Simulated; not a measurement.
The system is TlCl.

```
Tl Cl
1.0
     3.83400    0.00000    0.00000
     0.00000    3.83400    0.00000
     0.00000    0.00000    3.83400
Tl Cl
1 1
Cartesian
  0.0000 0.0000 0.0000
  1.9170 1.9170 1.9170
```

Base run:

| Property | Result |
| --- | --- |
| Program | unnamed code |
| Functional | PBEsol |
| Potentials or basis | all-electron LAPW, non-relativistic |
| Cutoff | 145 eV (chosen from the basis error) |
| Basis error allowed | 0.001 eV/atom |
| k mesh | 7 × 7 × 7 |
| Occupations | fermi-dirac, width 0.05 eV |
| Spin | no spin polarisation |

Its results: pressure -0.1 GPa.

The run is repeated on the same cell with these changes: potentials or basis from all-electron LAPW, non-relativistic to all-electron PAW datasets made for the crystal. What comes out?

Pressure -1.3 GPa.

Caveats: relativity is left out, which matters for the heavier elements (some runs).

The runs don't all hold the same shells in valence.

Of two timed runs behind this (PBEsol band structure; inputs of 2 atoms), the shorter needed 4.5 s of wall time and the longer 4.7 s, on one thread of Intel Xeon Platinum 8488C (Sapphire Rapids). The hosts were shared with other jobs. The program was a development build.
